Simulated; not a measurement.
# SrMn2P2 (P-3m1): equation of state

An exercise on one series of results from a longer session: the logs are not shown, and one member is left open.

Computed with an electronic-structure code (DFT PBE, scalar-relativistic, plane waves, PAW, unless a step's input says otherwise).

Spin polarisation is switched off on purpose; where the compound carries moments, volume, stiffness and gap are then not the real material's.

**The starting structure**

The structure is trigonal, space group P-3m1 (No. 164). Conventional cell: a = 3.796 Å, b = 3.796 Å, c = 7.065 Å, α = 90.00°, β = 90.00°, γ = 120.00°. Sr (site symmetry -3m) has 6 P at 3.07 Å and 6 Mn at 3.50 Å as nearest neighbours. Mn (site symmetry 3m) has 4 P at 2.19 to 2.27 Å as nearest neighbours. P (site symmetry 3m) is surrounded by 4 Mn at 2.19 to 2.27 Å and 3 Sr at 3.07 Å.

Structure file:

```
CELL_PARAMETERS angstrom
3.79602 0.00000 0.00000
-1.89801 3.28745 0.00000
0.00000 0.00000 7.06508
ATOMIC_POSITIONS crystal
Sr 0.00000 0.00000 0.00000
Mn 0.66667 0.33333 0.38618
Mn 0.33333 0.66667 0.61382
P 0.66667 0.33333 0.69644
P 0.33333 0.66667 0.30356
```

This cell comes from an earlier session at PBE: 17.633 Å³/atom at 0.01 GPa, on a 12×12×6 mesh.

Volume factors to run: 0.980, 1.020, 0.960, 1.040.

The first run:

File input.yaml:

```yaml
crystal:
  lattice:
    - [3.770545071, 0.0, 0.0]
    - [-1.8852725355, 3.2653878176, 0.0]
    - [0.0, 0.0, 7.0176577954]
  atoms:
    - { symbol: Sr, position: [0.0, 0.0, 0.0] }
    - { symbol: Mn, position: [0.6666666667, 0.3333333333, 0.3861837772] }
    - { symbol: Mn, position: [0.3333333333, 0.6666666667, 0.6138162228] }
    - { symbol: P, position: [0.6666666667, 0.3333333333, 0.6964413088] }
    - { symbol: P, position: [0.3333333333, 0.6666666667, 0.3035586912] }
basis:
  ecutwfc: 420
  ecutrho_ratio: 4
kpoints:
  mp_grid: { grid: [12, 12, 6] }
hamiltonian:
  xc: pbe
scf:
  occupations: { method: gaussian, width: 0.05 }
output:
  forces: true
  stress: true
  eigenvalues: true
relax:
  f_tol: 0.01
  max_steps: 40
  cell: { stress_tol: 0.1, fix: [volume] }
```

Launch:

```
> dft run input.yaml --threads 1 --pin off --max-ram 2560MiB --backend cpu --events-out ev --progress --plain --runs-dir out
```

Steps of the session up to this table: Volume × 0.980; At 1.020 of the relaxed volume; Volume × 0.960; At 1.040 of the relaxed volume.

One of the session's tables, all rows but one given; the rest of the session is left out.

It belongs to the step «Energy and pressure against volume». 

| volume (Å³/atom) | energy (meV/atom) | pressure (GPa) |
| --- | --- | --- |
| 16.928 | 9.57 | 4.50 |
| 17.281 | 2.31 | 2.14 |
| 17.633 | 0.00 | 0.01 |
| 17.986 | ? | ? |
| 18.339 | 8.22 | -3.61 |

**Question.** Estimate the row for volume (Å³/atom) = 17.986.

Worked estimate for «energy (meV/atom)». A straight line through the neighbours (17.633, 0.00) and (18.339, 8.22) gives 0.00 + (8.22 − 0.00) × (17.986 − 17.633) / (18.339 − 17.633) = 4.11; a parabola fitted to 3 rows on both sides gives 1.97.

**Answer.** energy (meV/atom): 2.12; pressure (GPa): -1.90. In «energy (meV/atom)» the line misses by +1.99 and the parabola by -0.15.

Run times: 5 of the runs behind this (inputs of 5 atoms) took 1.9 to 3.5 min of wall time each (median 2 min), on one thread of Arm Neoverse N1. The hosts were shared with other jobs. The program was a development build.
